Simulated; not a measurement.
NbRh under changes of volume

One of the cells (15.383 Å³/atom); the others are scaled copies at fixed shape and fractional positions:

```xyz
2
Lattice="2.8420 0.0000 0.0000 0.0000 2.8420 0.0000 0.0000 0.0000 3.8090" Properties=species:S:1:pos:R:3 pbc="T T T"
Rh    1.4210    1.4210    1.9045
Nb    0.0000    0.0000    0.0000
```

| Property | Result |
| --- | --- |
| Program | unnamed code |
| Functional | PBE |
| Potentials or basis | all-electron LAPW, scalar-relativistic |
| Cutoff | 265 eV (chosen from the basis error) |
| Basis error allowed | 0.0005 eV/atom |
| k mesh | 9 × 9 × 7 |
| Occupations | fermi-dirac, width 0.05 eV |
| Spin | no spin polarisation |

| volume (Å³/atom) | energy over the lowest point (meV/atom) | pressure (GPa) |
| --- | --- | --- |
| 14.460 | ? | ? |
| 14.767 | 58.17 | 18.5 |
| 15.075 | 28.47 | 12.6 |
| 15.383 | 9.57 | 7.3 |
| 15.690 | 0.41 | 2.5 |
| 15.998 | 0.00 | -1.8 |
| 16.306 | 7.46 | -5.7 |

Task: What does the run at 14.460 Å³/atom give?

Result: Energy over the lowest point 99.89 meV/atom; pressure 25.1 GPa.

Worked out: A Birch-Murnaghan fit of order 3 (a polynomial in V^(-2/3)) to the other rows has its minimum at 15.86 Å³/atom with B0 = V·E''(V) = 222 GPa and B' = 4.4 at fixed shape and positions, which overstates the stiffness. It gives 99.74 meV/atom at 14.460 Å³/atom, against the run's 99.89, and -dE/dV = 25.0 GPa, against 25.1.

Energies are extrapolated to zero smearing.

The runs don't all hold the same shells in valence.

Cost: 7 timed runs behind this (PBE single point; inputs of 2 atoms) took 41 to 48 s of wall time each (median 42 s), on one thread of Intel Xeon at 2.5 GHz (Skylake/Cascade Lake). Launch command: `dft run input.yaml --threads 1 --pin off --max-ram 3072MiB --backend cpu --events-out ev --progress --plain --runs-dir out`. The hosts were shared, so the times are rough. The program was a development build.
